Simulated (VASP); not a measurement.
A run of VASP 6.6.1 is set up as follows.

File INCAR:

```
SYSTEM = TiPbO3
AGGAC = 1.0 ; AGGAX = 1.0
ALDAC = 0.0 ; ALDAX = 1.0
ALGO = Normal ; EDIFF = 1E-8
ENCUT = 400 ; GGA = B5
ISIF = 2 ; ISMEAR = 0
IVDW = 11 ; LASPH = .TRUE.
LCHARG = .FALSE. ; LEFG = .TRUE.
LREAL = .FALSE. ; LWAVE = .FALSE.
NELM = 80 ; PREC = Accurate
SIGMA = 0.01 ; VDW_S6 = 1.0
VDW_S8 = 1.682 ; VDW_SR = 1.094
VDW_SR8 = 1.0
```

Contents of KPOINTS:

```
k-points
0
G
  7 7 7
  0 0 0
```

POSCAR

```
TiPbO3
1.0
    3.9690490000      0.0000000000      0.0000000000
    0.0000000000      3.9690490000      0.0000000000
    0.0000000000      0.0000000000      3.9690490000
Pb Ti O
1 1 3
Cartesian
    0.0000000000      0.0000000000      0.0000000000
    1.9845245000      1.9845245000      1.9845245000
    0.0000000000      1.9845245000      1.9845245000
    1.9845245000      1.9845245000      0.0000000000
    1.9845245000      0.0000000000      1.9845245000
```

Potentials or basis: VASP PAW PBE potentials, release 64 (Pb_d, Ti_sv, O_s).

Launch:

```sh
$ cat potpaw_PBE.64/Pb_d/POTCAR potpaw_PBE.64/Ti_sv/POTCAR potpaw_PBE.64/O_s/POTCAR > POTCAR
$ mpirun -np 1 vasp_std > vasp.out
```

Problem. Estimate the dispersion energy per atom.

Solution. -0.348 eV.

Problem. Estimate the pressure.

Solution. 2.8 GPa.

Problem. Estimate the band gap on the k mesh.

Solution. 1.84 eV, indirect (least direct gap 1.85 eV).

Electric field gradients, principal values (V/Å²):
| atom | Vxx | Vyy | Vzz |
| --- | --- | --- | --- |
| 1 Pb | 0.000 | 0.000 | 0.000 |
| 2 Ti | 0.000 | 0.000 | 0.000 |
| 3 O | -2.559 | -2.559 | 5.118 |
| 4 O | -2.559 | -2.559 | 5.118 |
| 5 O | -2.559 | -2.559 | 5.118 |

Caveat: the PAW data sets were made with another functional, which shifts forces and pressure a little; spin-orbit coupling is left out, which as a rule narrows the gap of such compounds by several tenths of an eV; an odd mesh through Γ misses points on the zone boundary, where band edges often lie.

Run time: the VASP run behind this (5 atoms in its input) took 38 s of wall time on one MPI rank of AMD EPYC 9R45 (Zen 5). The host was shared, so the time is rough.
